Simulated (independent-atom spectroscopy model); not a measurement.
## RbSbO₂: microprobe k-ratios

Material: RbSbO₂, density 4.732 g/cm³ (from a DFT-relaxed cell). k-ratios are calculated against notional pure-element standards by Monte Carlo with 8000 tracks; absorption is included, secondary fluorescence is not, and H to Be give no line. Absorption of lines under 1 keV comes from tables that are poor there, so their k-ratios are uncertain by tens of per cent; lines near an edge of the matrix are ill-defined too.

Beam 20 keV at normal incidence, take-off angle 40°.

```
 line  mass share (%)  k-ratio  k / mass fraction  escaping fraction  mean depth (nm)
Rb Lα            35.7    0.258               0.72               0.50              610
Sb Lα            50.9    0.454               0.89               0.81              560
 O Kα            13.4   0.0537               0.40               0.16              650
```

Run: 0.82 s of CPU time on 1 thread of Intel(R) Xeon(R) Processor @ 2.60GHz (shared host), peak memory 0.87 GiB. The time includes the standards where they had not yet been cached.
